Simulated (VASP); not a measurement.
A run of VASP 6.6.1:

INCAR

```
SYSTEM = BiSe
  PREC = Accurate
  ENCUT = 520
  EDIFF = 1E-7
  ISMEAR = 1
  SIGMA = 0.3
  LREAL = .False.
  LASPH = .True.
  NELM = 60
  ALGO = Fast
  ISIF = 2
  LWAVE = .False.
  LCHARG = .False.
  GGA = PE
  NBANDS = 18
```

KPOINTS

```
Automatic mesh
0
Gamma
  7 7 7
  0 0 0
```

File POSCAR:

```
BiSe
1.0
    0.0000000000      2.9950000000      2.9950000000
    2.9950000000      0.0000000000      2.9950000000
    2.9950000000      2.9950000000      0.0000000000
Bi Se
1 1
Direct
    0.0000000000      0.0000000000      0.0000000000
    0.5000000000      0.5000000000      0.5000000000
```

Potentials or basis: VASP PAW PBE potentials, release 64 (Bi_d, Se).

Command:

```bash
$ cat potpaw_PBE.64/Bi_d/POTCAR potpaw_PBE.64/Se/POTCAR > POTCAR
$ mpirun -np 1 vasp_std > vasp.out
```

Hardware: 1 thread of AMD EPYC 7R13 Processor (Zen 3), with other jobs on the host.

Estimate the wall time of this run.

Wall time 27 s on 1 thread of AMD EPYC 7R13 Processor (Zen 3), on a shared host, peak memory 0.14 GiB. Counts: scf iterations 15, k points 20.
